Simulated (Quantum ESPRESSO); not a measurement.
Runs of Quantum ESPRESSO 7.5 on Ga. Symmetry: P2_1/m, No. 11, monoclinic system. The conventional cell has a = 2.778 Å, b = 3.282 Å, c = 4.210 Å, α = 90.00°, β = 108.61°, γ = 90.00°. Ga (site symmetry m) is surrounded by 8 Ga at 2.71 to 2.84 Å. This isn't the form of Ga at room conditions, which is orthorhombic.

| task | level | potentials or basis | k mesh | cutoff (eV) | form of the LDA correlation | k mesh for the Wannier functions | gap on the mesh (eV) | pressure (GPa) | V0 of scaled cells (Å³/atom) | B0 (GPa) | largest force (eV/Å) |
| --- | --- | --- | --- | --- | --- | --- | --- | --- | --- | --- | --- |
| equation of state | PBEsol | GBRV 1.5 PBEsol | 10 × 8 × 7 | 762 | - | - | - | - | 18.03 | 60 | - |
| equation of state | LDA | GBRV 1.5 LDA | 10 × 8 × 7 | 762 | PZ81 | - | - | - | 17.39 | (a) | - |
| band structure | PBEsol | GBRV 1.5 PBEsol | 10 × 8 × 7 | 762 | - | - | none | -0.6 | - | - | 0.07 |
| Wannier functions | LDA | PseudoDojo 0.4.1 SR LDA standard | 8 × 6 × 6 | 1088 | PW92 | 6 × 5 × 4 | none | (b) | - | - | 0.10 |

Alike in all rows: no spin polarisation; cell as given; smearing fermi-dirac 0.05 eV.

Q: Estimate the missing entries.

A: (a) 65; (b) -2.7.

Caveats: the cell was scaled at fixed shape and fractional positions, which overstates the stiffness of a crystal with free parameters, most of all of layers and chains (some runs); the Wannier minimisation didn't converge (some runs).

A k mesh can miss the band edges, and the runs leave out spin-orbit coupling on Ga.

A gap of «none» marks a metal or a gap under the smearing width.

Not every run made on this cell is shown here.

Cost: 4 timed runs behind this (inputs of 2 atoms) took 79 s to 6.9 min of wall time each, on 1 to 2 threads or MPI ranks of Arm Neoverse V2. For example: PBEsol band structure, 79 s on 2 MPI ranks; LDA equation of state, 6.3 min on 2 MPI ranks; PBEsol equation of state, 6.9 min on 2 MPI ranks. Launch command of the longest: `OMP_NUM_THREADS=1 mpirun -n 2 pw.x -nk 2 -in pw.in > pw.out`. The times give a sense of scale, and aren't a controlled comparison. The hosts were shared with other jobs.
